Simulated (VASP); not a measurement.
# CdO (Monteponite) (Fm-3m) in VASP: notebook, part 2 of 2

VASP 6.6.1. The steps go on from the part before.

### 3 Relaxation of cell and atoms, PBE+TS

INCAR

```
SYSTEM = CdO
PREC     = Accurate       ! precision mode
ENCUT    = 600            ! plane-wave cutoff, eV
EDIFF    = 1E-6           ! SCF threshold, eV
ISMEAR   = -1             ! smearing method
SIGMA    = 0.05           ! smearing width, eV
LREAL    = .FALSE.        ! projectors in reciprocal space
LASPH    = .TRUE.         ! aspherical terms in the spheres
NELM     = 80             ! most SCF steps
ALGO     = Fast           ! electronic algorithm
ISIF     = 3              ! what is computed and relaxed
LWAVE    = .FALSE.        ! write WAVECAR
LCHARG   = .FALSE.        ! write CHGCAR
GGA      = PE             ! functional
IVDW     = 2              ! dispersion correction
IBRION   = 2              ! ionic algorithm
NSW      = 40             ! ionic steps
EDIFFG   = -0.01          ! ionic threshold
```

KPOINTS

```
regular mesh
0
G
  10 10 10
  0 0 0
```

POSCAR

```
CdO
1.0
    0.0000000000      2.3495000000      2.3495000000
    2.3495000000      0.0000000000      2.3495000000
    2.3495000000      2.3495000000      0.0000000000
Cd O
1 1
Direct
    0.0000000000      0.0000000000      0.0000000000
    0.5000000000      0.5000000000      0.5000000000
```

Potentials or basis: VASP PAW PBE potentials, release 64 (Cd, O).

On the command line:

```
$ cat potpaw_PBE.64/Cd/POTCAR potpaw_PBE.64/O/POTCAR > POTCAR
$ mpirun -np 1 vasp_std > vasp.out
```

OUTCAR:

```text
SYSTEM = CdO
   PREC = Accurate
   ENCUT = 600
   EDIFF = 1E-6
   ISMEAR = -1
   LREAL = .FALSE.
   LASPH = .TRUE.
   NELM = 80
   ISIF = 3
   GGA = PE
   IVDW = 2
   IBRION = 2
   NSW = 40
   EDIFFG = -0.01
  IVDW =   2

 ion  position               nearest neighbor table
   1  0.000  0.000  0.000-   2 2.35   2 2.35   2 2.35   2 2.35   2 2.35   2 2.35
   2  0.500  0.500  0.500-   1 2.35   1 2.35   1 2.35   1 2.35   1 2.35   1 2.35

  LATTYP: Found a face centered cubic cell.
 ALAT       =     4.6990000000

  Lattice vectors:

 A1 = (   0.0000000000,   2.3495000000,   2.3495000000)
 A2 = (   2.3495000000,   0.0000000000,   2.3495000000)
 A3 = (   2.3495000000,   2.3495000000,   0.0000000000)

Analysis of symmetry for initial positions (statically):
=====================================================================
 Subroutine PRICEL returns:
 Original cell was already a primitive cell.

 Routine SETGRP: Setting up the symmetry group for a
 face centered cubic supercell.

[... 310 lines left out ...]
 Fermi energy:         1.9364163039

 k-point     1 :       0.0000    0.0000    0.0000
  band No.  band energies     occupation
      1     -15.3898      2.00000
      2      -4.8867      2.00000
      3      -4.8867      2.00000
      4      -4.8867      2.00000
      5      -4.5990      2.00000
      6      -4.5990      2.00000
      7       0.5458      2.00000
      8       0.5458      2.00000
      9       0.5458      2.00000
     10       1.2859      2.00000
     11      16.7155      0.00000
     12      18.6021      0.00000
     13      18.6021      0.00000
[... 354 lines left out ...]
  band No.  band energies     occupation
      1     -14.8275      2.00000
      2      -5.2161      2.00000
      3      -4.9237      2.00000
      4      -4.6062      2.00000
      5      -4.4482      2.00000
      6      -4.3332      2.00000
      7      -1.5919      2.00000
      8       0.0087      2.00000
      9       0.0855      2.00000
     10       6.1026      0.00000
     11      10.4262      0.00000
     12      12.5500      0.00000
     13      14.8237      0.00000

 [... further k-points ...]

------------------------ aborting loop because EDIFF is reached ----------------------------------------

  Hirshfeld charges:
            ion         q(e)
   ------------------------------
      1     Cd       0.37280733
      2     O       -0.37280733

  Tkatchenko/Scheffler method for vdW energy calculation

  Number of pair interactions contributing to vdW energy:   58602

  Edisp (eV):   -0.45866
[... 25 lines left out ...]
  FREE ENERGIE OF THE ION-ELECTRON SYSTEM (eV)
  ---------------------------------------------------
  free  energy   TOTEN  =        -8.1816639274 eV

  energy  without entropy=       -8.1811158700  energy(sigma->0) =       -8.18138990

 reached required accuracy - stopping structural energy minimisation
```

CONTCAR:

```text
CdO
   1.00000000000000
     0.0000000000000000    2.3722989575966893    2.3722989575966893
     2.3722989575966893   -0.0000000000000000    2.3722989575966893
     2.3722989575966893    2.3722989575966893    0.0000000000000000
  Cd              O
     1     1
Direct
     0.0000000000000000    0.0000000000000000    0.0000000000000000
     0.5000000000000000    0.5000000000000000    0.5000000000000000

  0.00000000E+00  0.00000000E+00  0.00000000E+00
  0.00000000E+00  0.00000000E+00  0.00000000E+00
```

Wall time 30 s (1 thread of Intel Xeon 6975P-C (Granite Rapids), shared host); peak memory 0.17 GiB.

Results:

```
Free energy                            : -8.1817 eV
Relaxed volume                         : 13.35 Å³/atom
Relaxed cell                           : a = 3.355 Å, b = 3.355 Å, c = 3.355 Å, α = 60.00°, β = 60.00°, γ = 60.00°
Space group after relaxing (to 0.05 Å) : Fm-3m (No. 225)
Energy gained by relaxing              : 4.8 meV/atom
Ionic steps                            : 4
Pressure after relaxing                : 0.0 GPa
Band gap on the k mesh                 : none (metal or under the smearing width)
Hirshfeld charges                      : Cd +0.37; O -0.37 e
Dispersion energy per atom             : -0.229 eV
```

The path:
| step | energy change (eV) | largest force (eV/Å) | pressure (GPa) | volume (Å³) |
| --- | --- | --- | --- | --- |
| 1 | 0.0000 | 0.0000 | 3.97 | 25.94 |
| 2 | -0.0069 | 0.0000 | -2.11 | 27.16 |
| 3 | -0.0097 | 0.0000 | -0.14 | 26.73 |
| 4 | -0.0096 | 0.0000 | 0.02 | 26.70 |

Final structure:
```xyz
2
Lattice="0.0000 2.3723 2.3723 2.3723 0.0000 2.3723 2.3723 2.3723 0.0000" Properties=species:S:1:pos:R:3 pbc="T T T"
Cd    0.0000    0.0000    0.0000
O     2.3723    2.3723    2.3723
```

Levels at points of the mesh, in eV from the Fermi level:
| k point | band 7 | band 8 | band 9 | band 10 | band 11 | band 12 |
| --- | --- | --- | --- | --- | --- | --- |
| (0.00, 0.00, 0.00) | -1.39 | -1.39 | -1.39 | -0.65 | 14.78 | 16.67 |
| (0.50, 0.00, 0.00) | -3.91 | -0.17 | -0.17 | 4.26 | 6.94 | 11.64 |
| (0.50, 0.50, 0.00) | -4.29 | -2.33 | -2.33 | 3.60 | 8.27 | 10.95 |

Caveat: atom-pairwise D2, TS and ULG terms overbind metals; pairwise dispersion overbinds metals, which lowers pressure and volume; this crystal is a semiconductor, whose small gap the functional closes, so the metal is an error of the method. Zero-point motion and thermal expansion aren't in these numbers.

### 4 For comparison

An earlier run on the cell as given: functional PBE; potentials or basis VASP PAW PBE potentials, release 64 (Cd, O); cutoff 520 eV; k mesh 10 × 10 × 10; occupations fermi-dirac, width 0.05 eV; no spin polarisation.

* Pressure: 7.6 GPa
* Band gap on the k mesh: none (metal or under the smearing width)

### 5 Summary

| task | level | cell | cutoff (eV) | gap on the mesh (eV) | pressure (GPa) | relaxed volume (Å³/atom) |
| --- | --- | --- | --- | --- | --- | --- |
| relaxation of cell and atoms | PBE+rVV10 | relaxed | 600 | none | 0.0 | 13.45 |
| relaxation of cell and atoms | PBE+TS | relaxed | 600 | none | 0.0 | 13.35 |
| single point | PBE | as given | 520 | none | 7.6 | - |

Alike in all rows: potentials or basis VASP PAW PBE potentials, release 64 (Cd, O); no spin polarisation; k mesh 10 × 10 × 10; smearing fermi-dirac 0.05 eV.

Caveats: this crystal is a semiconductor, whose small gap the functional closes, so the metal is an error of the method; pairwise dispersion overbinds metals, which lowers pressure and volume (some runs); atom-pairwise D2, TS and ULG terms overbind metals (some runs).

Absolute energies hang on the potentials; compare differences alone.
